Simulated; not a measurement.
Crystal: VClO.

```xyz
6
Lattice="3.3000 0.0000 0.0000 0.0000 3.7800 0.0000 0.0000 0.0000 7.9100" Properties=species:S:1:pos:R:3 pbc="T T T"
V     1.6500    0.0000    7.0019
V     0.0000    1.8900    0.9081
Cl    0.0000    0.0000    5.3163
Cl    1.6500    1.8900    2.5937
O     0.0000    0.0000    0.3623
O     1.6500    1.8900    7.5477
```

Base run:

| Property | Result |
| --- | --- |
| Program | unnamed code |
| Functional | PBEsol |
| Potentials or basis | built-in PAW |
| Cutoff | 420 eV (not typed: the program's choice for these potentials) |
| k mesh | 8 × 7 × 4 |
| Occupations | fermi-dirac, width 0.05 eV |
| Spin | no spin polarisation |

Its results: band gap on the k mesh none (metal or under the smearing width); pressure -6.5 GPa; largest force 0.667 eV/Å.

Problem. The run is repeated on the same cell with these changes: k mesh from 8 × 7 × 4 to 6 × 5 × 3; spin from no spin polarisation to non-collinear spin, random start. What comes out?

Solution. Band gap on the k mesh none (metal or under the smearing width); pressure -2.8 GPa; net moment 4.00 μB per cell; largest force 0.334 eV/Å.

Several settings changed at once, so the effect can't be laid on one alone.

Caveats: semilocal functionals often make such compounds metallic where correlation or magnetic order opens a gap, which also shifts bond lengths; the PAW data sets come from PBE, with cores solved anew for the run's functional, which leaves a small shift of forces and pressure; the starting moments weren't kept (some runs).

Timing: of two timed runs behind this (PBEsol single point; inputs of 6 atoms), the shorter needed 4.7 s of wall time and the longer 1.9 min, on 2 threads of Arm Neoverse V2. Launch command: `dft run input.yaml --threads 2 --pin off --max-ram 5632MiB --backend cpu --events-out ev --progress --plain --runs-dir out`. The hosts were shared with other jobs. The program was a development build.
